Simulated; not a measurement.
## Sc₂Si₂O₇: gradients before and after relaxing the atoms

Start: a COD entry.

```cif
data_structure
_symmetry_space_group_name_H-M 'P 1'
_symmetry_Int_Tables_number 1
_cell_length_a 5.4002
_cell_length_b 5.4002
_cell_length_c 4.7400
_cell_angle_alpha 97.931
_cell_angle_beta 97.931
_cell_angle_gamma 105.199
_cell_volume 129.91
loop_
_atom_site_label
_atom_site_type_symbol
_atom_site_fract_x
_atom_site_fract_y
_atom_site_fract_z
_atom_site_occupancy
Sc1 Sc 0.70000 0.30000 0.50000 1
Sc2 Sc 0.30000 0.70000 0.50000 1
Si3 Si 0.22200 0.22200 0.93600 1
Si4 Si 0.77800 0.77800 0.06400 1
O5 O 0.00000 0.00000 0.00000 1
O6 O 0.40300 0.40300 0.23300 1
O7 O 0.59700 0.59700 0.76700 1
O8 O 0.10000 0.40000 0.73100 1
O9 O 0.60000 0.90000 0.26900 1
O10 O 0.90000 0.60000 0.26900 1
O11 O 0.40000 0.10000 0.73100 1
```

Atoms are numbered from 1 in the order listed; like atoms form one site, named after its first atom.

Method: Kohn–Sham DFT, PBE, plane waves and PAW, scalar-relativistic, 420 eV cutoff, Γ-centred 5×5×5 k-points, Fermi–Dirac smearing 0.02 eV.

The largest force at the start is 4.3 eV/Å. Relaxing the ions at fixed cell moves them by 0.143 Å at most (atom 3, Si) and 0.114 Å rms. End positions:

```
CELL_PARAMETERS angstrom
3.28000 -4.29000 0.00000
3.28000 4.29000 0.00000
-1.07674 0.00000 4.61608
ATOMIC_POSITIONS crystal
Sc 0.68950 0.31050 0.50000
Sc 0.31050 0.68950 0.50000
Si 0.22330 0.22330 0.90620
Si 0.77670 0.77670 0.09380
O 0.00000 0.00000 0.00000
O 0.39474 0.39474 0.21964
O 0.60526 0.60526 0.78036
O 0.07701 0.39196 0.71109
O 0.60804 0.92299 0.28891
O 0.92299 0.60804 0.28891
O 0.39196 0.07701 0.71109
```

```csv
site,atom,moved (Å),first shell before,first shell after,V_zz before (10²¹ V/m²),η before
Sc,1,0.090,6 O at 2.14–2.21 Å,6 O at 2.10–2.21 Å,2.99,0.39
Si,3,0.143,4 O at 1.55–1.65 Å,4 O at 1.62–1.65 Å,1.57,0.44
O5,5,0.000,"2 Si at 1.55 Å, angle 180°","2 Si at 1.62 Å, angle 180°",7.87,0.12
O6,6,0.073,"1 Si at 1.62 Å, 2 Sc at 2.14 Å","1 Si at 1.65 Å, 2 Sc at 2.11 Å",-5.63,0.73
O8,8,0.138,"1 Si at 1.65 Å, 2 Sc at 2.17–2.21 Å","1 Si at 1.65 Å, 2 Sc at 2.10–2.21 Å",5.50,0.39
```

Question: How do the gradients change?

Answer: 

```
site  atom  V_zz after  η after  change of V_zz
  Sc     1        3.87     0.39           +0.88
  Si     3        1.98     0.35               –
  O5     5        9.76     0.13           +1.89
  O6     6        5.90     0.83               –
  O8     8        5.08     0.41           -0.42
```

The largest change of V_zz along a kept axis is on O5, from 7.87 to 9.76. In per cent, |V_zz| changes by +30 on Sc, -8 to +24 on O (all sites that start above 0.5, bar those whose gradient vanishes or changes sign or whose main axis turns by over 40°). On O6, Si the largest principal value lies along another axis in the second run, so the two V_zz can't be compared directly. Forces this large mark an entry whose positions are poorly determined or wrongly transcribed.

Before: The database positions are far from the calculated equilibrium, so these values describe the entry as written and may be far from the real compound's.
After: The database positions were far from equilibrium, so the relaxed structure may not be the compound's real one.

Of two timed runs behind this (inputs of 11 atoms), the shorter needed 9.5 s of wall time and the longer 40 s, on one thread of Intel Xeon 6975P-C (Granite Rapids). Launch command: `dft run input.yaml --threads 1 --pin off --max-ram 2560MiB --backend cpu --events-out ev --progress --plain --runs-dir out`. The hosts were shared, and the program was a development build.
